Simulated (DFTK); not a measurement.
The system is MgSe.

```
CELL_PARAMETERS angstrom
0.00000 2.72550 2.72550
2.72550 0.00000 2.72550
2.72550 2.72550 0.00000
ATOMIC_POSITIONS crystal
Se 0.50000 0.50000 0.50000
Mg 0.00000 0.00000 0.00000
```

```yaml
Program: DFTK 0.8.2
Task: single point
Functional: PBEsol
Potentials_or_basis: dojo.nc.sr.pbesol.v0_4_1.standard.upf (PBEsol)
Cutoff: 1170 eV
k_mesh: 8 × 8 × 8
Occupations: fermi-dirac, width 0.05 eV
Spin: no spin polarisation
```

On this cell: pressure 0.0 GPa; largest force zero by symmetry; band gap on the k mesh 1.77 eV, indirect (least direct gap 2.50 eV).

The same run follows on a disturbed copy (atoms moved at random, drawn with an rms of 0.05 Å):

```
CELL_PARAMETERS angstrom
0.00000 2.72550 2.72550
2.72550 0.00000 2.72550
2.72550 2.72550 0.00000
ATOMIC_POSITIONS crystal
Se 0.48691 0.50455 0.49757
Mg 0.00322 0.99083 0.99151
```

Problem. What changes?

Solution. The energy moves by +2.4 meV/atom; pressure 0.1 GPa; largest force 0.152 eV/Å; band gap on the k mesh 1.77 eV, indirect (least direct gap 2.49 eV).

Forces on the atoms (eV/Å):
```
Se  -0.133  0.068  0.017
Mg   0.134 -0.069 -0.018
```

Stress tensor (GPa, compression positive):
```
 0.25  0.02  0.00
 0.02  0.04  0.00
 0.00  0.00 -0.03
```

A k mesh can miss the band edges.

Of two timed runs behind this (PBEsol single point; inputs of 2 atoms), the shorter took 2.8 min of wall time and the longer 45 min, on one thread of Intel Xeon Platinum 8259CL (Skylake/Cascade Lake). Launch command: `julia --threads=1 run.jl`. The hosts were shared with other jobs.
